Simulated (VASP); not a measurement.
CaNi2:

```
CELL_PARAMETERS angstrom
0.00000 3.56266 3.56266
3.56266 0.00000 3.56266
3.56266 3.56266 0.00000
ATOMIC_POSITIONS crystal
Ni 0.12500 0.12500 0.62500
Ni 0.12500 0.62500 0.12500
Ni 0.62500 0.12500 0.12500
Ni 0.12500 0.12500 0.12500
Ca 0.75000 0.75000 0.75000
Ca 0.50000 0.50000 0.50000
```

The cell is a database's computed one.

- Program: VASP 6.6.1
- Task: relaxation of cell and atoms
- Functional: PBEsol
- Potentials or basis: VASP PAW PBE potentials, release 64 (Ni, Ca_sv)
- Cutoff: 600 eV
- k mesh: 7 × 7 × 7
- Occupations: fermi-dirac, width 0.05 eV
- Spin: collinear spin, typed start
- Starting moments: [1.0, 1.0, 1.0, 1.0, 0.0, 0.0] μB

At the start: pressure -2.2 GPa; volume 15.07 Å³/atom.

Task: How do energy, volume and symmetry change on relaxing?

Result: Over 3 steps the energy falls by 2.3 meV/atom and the volume is 14.74 Å³/atom (-2.2 %); space group Fd-3m (No. 227, to 0.05 Å); moment 0.00 μB per cell.

Step by step:
| step | energy change (eV) | largest force (eV/Å) | pressure (GPa) | volume (Å³) |
| --- | --- | --- | --- | --- |
| 1 | 0.0000 | 0.0000 | -2.20 | 90.44 |
| 2 | -0.0124 | 0.0000 | 0.79 | 87.76 |
| 3 | -0.0141 | 0.0000 | -0.01 | 88.43 |

Final structure:
```
Ni Ca
1.0
     0.00000    3.53606    3.53606
     3.53606    0.00000    3.53606
     3.53606    3.53606    0.00000
Ni Ca
4 2
Direct
  0.12500 0.12500 0.62500
  0.12500 0.62500 0.12500
  0.62500 0.12500 0.12500
  0.12500 0.12500 0.12500
  0.75000 0.75000 0.75000
  0.50000 0.50000 0.50000
```

Caveat: the PAW data sets were made with another functional, which shifts forces and pressure a little.

Run time: the PBEsol cell relaxation behind this (6 atoms in its input) needed 5 min of wall time on one MPI rank of Intel Xeon 6975P-C (Granite Rapids). Launch command: `mpirun -np 1 vasp_std > vasp.out`. The host was shared with other jobs.
